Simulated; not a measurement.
Debugging the orbital character of the bands of CO2, space group I-42d (the Python package of the program (0.2.0)).

The script reads `co2.vasp`:
```text
CO2
1.0
  -1.97472700    1.97472700    3.01405800
   1.97472700   -1.97472700    3.01405800
   1.97472700    1.97472700   -3.01405800
C O
2 4
Direct
   0.75000000    0.25000000    0.50000000
   0.00000000    0.00000000    0.00000000
   0.70979800    0.12500000    0.08479800
   0.04020200    0.62500000    0.91520200
   0.37500000    0.29020200    0.41520200
   0.87500000    0.95979800    0.58479800
```

The script, `fatbands.py`:
```python
"""Orbital character of the bands of CO2."""

from pathlib import Path

import dft as az
from ase.io import read
import pandas as pd


def main() -> None:
    atoms = read("co2.vasp", format="vasp")
    cell = az.Crystal.from_ase(atoms)

    points = {"G": (0.0, 0.0, 0.0), "X": (0.0, 0.0, 0.5), "P": (0.25, 0.25, 0.25), "N": (0.0, 0.5, 0.0), "M": (0.5, 0.5, -0.5), "S": (0.35731, 0.64269, -0.35731)}
    setup = (
        cell.calculation()
        .functional(az.Functional.PBESOL)
        .basis(17 * az.Ha)
        .kpoints(6, 6, 6)
        .occupations(az.OccupationsMethod.COLD)
        .scf(conv_thr=100)
        .band_structure(list(points.values()), intervals=1)
        .fat_bands()
    )
    res = setup.run(threads=1, backend="cpu")
    summary = res.report
    file = Path(res.write_results("results")) / "fatbands.tsv"
    names = file.read_text().splitlines()[0].lstrip("# ").split("\t")
    table = pd.read_csv(file, sep="\t", comment="#", names=names)
    near = table[table.e_minus_ef.abs() < 4]
    for ik, label in enumerate(points):
        print(label)
        for _, row in near[near.ik == ik].iterrows():
            main = row[names[4:]].astype(float).nlargest(2)
            print(f"   band {int(row.band):3d} {row.e_minus_ef:7.3f} eV  " + ", ".join(f"{k} {v:.2f}" for k, v in main.items()))


if __name__ == "__main__":
    main()
```

```console
$ python fatbands.py
Traceback (most recent call last):
  File "fatbands.py", line 39, in <module>
    main()
    ~~~~^^
  File "fatbands.py", line 21, in main
    .scf(conv_thr=100)
     ~~~^^^^^^^^^^^^^^
TypeError: ScfStep.scf() got an unexpected keyword argument 'conv_thr'
$ echo $?
1
```

What is wrong, and how is it mended?

The fault: the step has no keyword conv_thr; its name for that setting is tolerance, and without it the default holds. The correction:

```diff
--- before
+++ after
@@ -20,3 +20,2 @@
         .occupations(az.OccupationsMethod.COLD)
-        .scf(conv_thr=100)
         .band_structure(list(points.values()), intervals=1)
```

After the fix:

```console
$ python fatbands.py
G
   band  16   3.722 eV  c0_l1_2P 0.26, c1_l1_2P 0.26
X
P
N
   band  15  -3.873 eV  o2_l1_2P 0.54, o4_l1_2P 0.15
M
   band  14  -3.864 eV  o4_l1_2P 0.29, o5_l1_2P 0.29
   band  15  -3.864 eV  o2_l1_2P 0.29, o3_l1_2P 0.29
S
   band  15  -3.959 eV  o2_l1_2P 0.30, o3_l1_2P 0.30
```

Reading the output:
- This cell is a computed structure, which may not be the phase found in nature.
- Levels are Kohn-Sham eigenvalues on this mesh.
- Energies are less the Fermi level and bands count from 0. Only the largest channels are printed, equivalent atoms hold more, and in degenerate sets the split between sites is arbitrary; shells that the potentials lack have no channel.
- Timing: 5.3 s on 1 thread of Arm Neoverse V1, on a shared host, peak memory 0.46 GiB.

(Lines on the test bed's own set-up are left out of the output.)
